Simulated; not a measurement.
# TaS2: the cost of one run

Program: an electronic-structure code. Level of theory: DFT PBEsol+U (U_eff = 1 eV on Ta d), plane waves, PAW, no spin–orbit coupling unless a run says so. These are calculated values, not measurements.

**1. Starting point**

It takes space group P6_3/mmc (No. 194, hexagonal). Conventional cell: a = 3.314 Å, b = 3.314 Å, c = 12.097 Å, α = 90.00°, β = 90.00°, γ = 120.00°. Ta (site symmetry -6m2) is surrounded by 6 S at 2.47 Å. S (site symmetry 3m) is surrounded by 3 Ta at 2.47 Å.

Coordinates:

```cif
data_structure
_symmetry_space_group_name_H-M 'P6_3/mmc'
_symmetry_Int_Tables_number 194
_cell_length_a 3.3140
_cell_length_b 3.3140
_cell_length_c 12.0970
_cell_angle_alpha 90.000
_cell_angle_beta 90.000
_cell_angle_gamma 120.000
_cell_volume 115.06
loop_
_atom_site_label
_atom_site_type_symbol
_atom_site_symmetry_multiplicity
_atom_site_Wyckoff_symbol
_atom_site_fract_x
_atom_site_fract_y
_atom_site_fract_z
_atom_site_occupancy
Ta1 Ta 2 b 0.00000 0.00000 0.25000 1
S1 S 4 f 0.33333 0.66667 0.12120 1
```

**2. Ferromagnetic start, free, symmetry kept, no search**

input.yaml reads:

```yaml
crystal:
  lattice:
    - [3.31400052, 0.0, 0.0]
    - [-1.65700026, 2.87000864, 0.0]
    - [0.0, 0.0, 12.09699905]
  atoms:
    - { symbol: Ta, position: [0.0, 0.0, 0.25], spin: 1.0 }
    - { symbol: Ta, position: [0.0, 0.0, 0.75], spin: 1.0 }
    - { symbol: S, position: [0.3333333333, 0.6666666667, 0.1212] }
    - { symbol: S, position: [0.6666666667, 0.3333333333, 0.6212] }
    - { symbol: S, position: [0.3333333333, 0.6666666667, 0.3788] }
    - { symbol: S, position: [0.6666666667, 0.3333333333, 0.8788] }
basis:
  ecutwfc: 420
  ecutrho_ratio: 4
kpoints:
  mp_grid: { grid: [7, 7, 2] }
hamiltonian:
  xc: pbesol
  hubbard:
    sites: [{ site: 0, l: d, u_eff: 1.0 }, { site: 1, l: d, u_eff: 1.0 }]
scf:
  occupations: { method: gaussian, width: 0.05 }
  lower_state_search: "off"
  max_iter: 150
output:
  forces: true
  stress: true
  eigenvalues: true
  populations: true
  hubbard: { sites: [{ site: 0, l: d }, { site: 1, l: d }] }
magnetization:
  spin_polarized: true
```

Launch:

```bash
$ dft run input.yaml --threads 4 --pin off --max-ram 6144MiB --backend cpu --events-out ev --progress --plain --runs-dir out
```

**Question.** How long does this run take on 4 threads of Arm Neoverse V1, shared host, and how much memory does it need?

About 21 s, with a peak of 0.66 GiB.
